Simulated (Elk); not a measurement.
## K2Se in Elk: the effect of functional

The system is K2Se.

```
CELL_PARAMETERS angstrom
0.00000 3.83800 3.83800
3.83800 0.00000 3.83800
3.83800 3.83800 0.00000
ATOMIC_POSITIONS crystal
Se 0.00000 0.00000 0.00000
K 0.75000 0.75000 0.75000
K 0.25000 0.25000 0.25000
```

Alike in all runs:

- Program: Elk 11.2.3 (patched build)
- Task: band structure
- Potentials or basis: APW+lo
- rgkmax: 8
- k mesh: 6 × 6 × 6
- Occupations: fermi-dirac, width 0.05 eV
- Spin: no spin polarisation

| functional | gap on the mesh (eV) |
| --- | --- |
| PBEsol | 2.06 |
| LDA | 1.90 |
| TB-mBJ | ? |

**Question.** What does the run with functional TB-mBJ give?

**Answer.** gap on the mesh 4.34 eV.

Caveats: this is a model potential without an energy functional, so only levels have meaning (some runs).

Time and hardware: 3 timed runs behind this (inputs of 3 atoms) took 9.8 to 39 s of wall time each, on 8 threads of Arm Neoverse V2. The hosts were shared, so the times are rough.
